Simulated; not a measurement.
**Notes on CuAu$_{3}$**

```xyz
4
Lattice="4.0026 0.0000 0.0000 0.0000 4.0026 0.0000 0.0000 0.0000 4.0026" Properties=species:S:1:pos:R:3 pbc="T T T"
Au    0.0000    2.0013    2.0013
Au    2.0013    0.0000    2.0013
Au    2.0013    2.0013    0.0000
Cu    0.0000    0.0000    0.0000
```

The numbers come from plane-wave PAW DFT: PBE, no spin polarisation, 420 eV, 8×8×8 Γ-centred k points, fermi-dirac occupations (width 0.1 eV). Nothing was relaxed.

Are the atoms at rest?

The forces vanish by the symmetry of the sites.

What is the formation energy?

-0.01 eV an atom against the elements' usual phases (free molecules for gases, crystals otherwise, with no correction for O₂ or N₂), too near zero to call. Relaxing would lower it.

What does the stress say?

The pressure is 5.3 GPa (compression positive), so with the atoms held at these fractions the cell would first expand.

Describe some of the short contacts.

Au–Au at 2.83 Å: least valence density 0.32 e/Å³ and ELF 0.23 there. Au–Cu at 2.83 Å: least valence density 0.22 e/Å³ and ELF 0.17 there. These are pseudo-fields; inside the PAW spheres they differ from the all-electron ones.

Is there a gap?

It is a metal, with about 0.82 states/eV a cell as the mean within 0.25 eV of the Fermi level.

Origin: a database entry at a rescaled volume.

The run behind this (4 atoms in its input) needed 20 s of wall time on one thread (processor not recorded). The program was a development build.
